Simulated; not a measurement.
Wanted: the native input for a run.

| Quantity | Value |
| --- | --- |
| Task | band structure |
| Functional | PBE |
| Potentials or basis | PseudoDojo stringent (PBE files) |
| Cutoff | 1633 eV |
| Density cutoff | 6531 eV |
| k mesh | 8 × 8 × 4 |
| Occupations | fermi-dirac, width 0.05 eV |
| Spin | collinear spin, ferromagnetic start |
| Starting moments | [0.0, 0.0, 3.0] μB |
| Path | [["G", "Y", "F", "L", "I"], ["I1", "Z", "F1"], ["Y", "X1"], ["X", "G", "N"], ["M", "G"]] |
| Points for each segment of the path | 14 |

The system is CrBr2.

```xyz
3
Lattice="3.7447 -1.8311 0.0000 3.7447 1.8311 0.0000 -0.7268 0.0000 6.4659" Properties=species:S:1:pos:R:3 pbc="T T T"
Br    2.0956    0.0000    4.9579
Br    4.6669    0.0000    1.5080
Cr    0.0000    0.0000    0.0000
```

The cell is a database's computed one.

The input as run:

input.yaml

```yaml
crystal:
  lattice:
    - [3.744669, -1.831055, 0.0]
    - [3.744669, 1.831055, 0.0]
    - [-0.726847, 0.0, 6.465946]
  atoms:
    - { symbol: Br, position: [0.354226, 0.354226, 0.766772] }
    - { symbol: Br, position: [0.645774, 0.645774, 0.233228] }
    - { symbol: Cr, position: [0.0, 0.0, 0.0], spin: 3.0 }
hamiltonian:
  xc: pbe
  pseudopotentials: { kind: nc, accuracy: stringent }
magnetization:
  spin_polarized: true
kpoints:
  mp_grid: { grid: [8, 8, 4] }
  band_path:
    path:
      - [[0.0, 0.0, 0.0], [0.5, 0.5, -1.0], [0.2559346213, 0.2559346213, -1.3555755693], [0.5, 0.5, -0.5], [0.6972530148, 0.3027469852, -0.5]]
      - [[0.3027469852, -0.3027469852, 0.5], [0.0, 0.0, 0.5], [0.7440653787, 0.7440653787, 0.3555755693]]
      - [[0.5, 0.5, -1.0], [0.6248424556, 0.3751575444, -1.0]]
      - [[0.3751575444, -0.3751575444, 0.0], [0.0, 0.0, 0.0], [0.5, 0.0, -0.5]]
      - [[0.5, 0.0, 0.0], [0.0, 0.0, 0.0]]
    npoints: 14
scf:
  occupations: { method: fermi_dirac, width: 0.05 }
  n_extra_bands: 7
output:
  forces: true
  stress: true
  eigenvalues: true
  fatbands: false
```

Potentials or basis: PseudoDojo stringent (PBE files).

Run with:

```sh
$ dft run input.yaml --threads 2 --pin off --max-ram 5120MiB --backend cpu --events-out ev --progress --plain --runs-dir out
```

It gave:

```json
{
 "Pressure": "-0.2 GPa",
 "Largest force": "0.136 eV/Å",
 "Band gap on the k mesh": "0.50 eV, indirect (least direct gap 0.70 eV)",
 "Band gap along the path": "0.50 eV, indirect (least direct gap 0.72 eV)",
 "Net moment": "4.00 μB per cell",
 "Absolute moment": "4.20 μB per cell",
 "Site moments": "Br -0.02; Cr +3.51 μB"
}
```

Caveat: this functional lacks dispersion, which binds the layers, so the pressure and a relaxed spacing across them are unreliable.

Run time: 80 s on 2 threads of INTEL(R) XEON(R) PLATINUM 8581C CPU @ 2.10GHz (Emerald Rapids), with other jobs on the host, peak memory 2.8 GiB.
